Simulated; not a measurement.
## TlS: equation of state with PBE

The system is TlS.

```xyz
4
Lattice="2.0013 1.1555 7.3035 -2.0013 1.1555 7.3035 0.0000 -2.3109 7.3035" Properties=species:S:1:pos:R:3 pbc="T T T"
Tl    0.0000    0.0000   10.9553
Tl    0.0000    0.0000    0.0000
S     0.0000    0.0000    5.8040
S     0.0000    0.0000   16.1065
```

The cell comes from a database or a generator and needn't be the stable form of this composition.

```yaml
Program: an electronic-structure code
Task: equation of state
Functional: PBE
Potentials_or_basis: built-in PAW
Cutoff: 420 eV
Density_cutoff: 1680 eV
k_mesh: 8 × 8 × 8
Occupations: fermi-dirac, width 0.05 eV
Spin: no spin polarisation
```

The equilibrium volume is 26.05 Å³/atom, the bulk modulus at fixed shape and positions is 46 GPa and the pressure derivative of the bulk modulus is 5.1.

Energy against volume, from the lowest point:
```csv
volume (Å³/atom),energy (meV/atom)
23.814,32.84
24.321,18.73
24.827,8.86
25.334,2.76
25.841,0.00
26.347,0.21
26.854,3.06
```

All runs of the series together: 40 s on 2 threads of Intel(R) Xeon(R) Processor @ 2.70GHz (shared host).

Caveat: the cell was scaled at fixed shape and fractional positions, which overstates the stiffness of a crystal with free parameters, most of all of layers and chains. Spin-orbit coupling is left out, which matters for the levels of Tl.
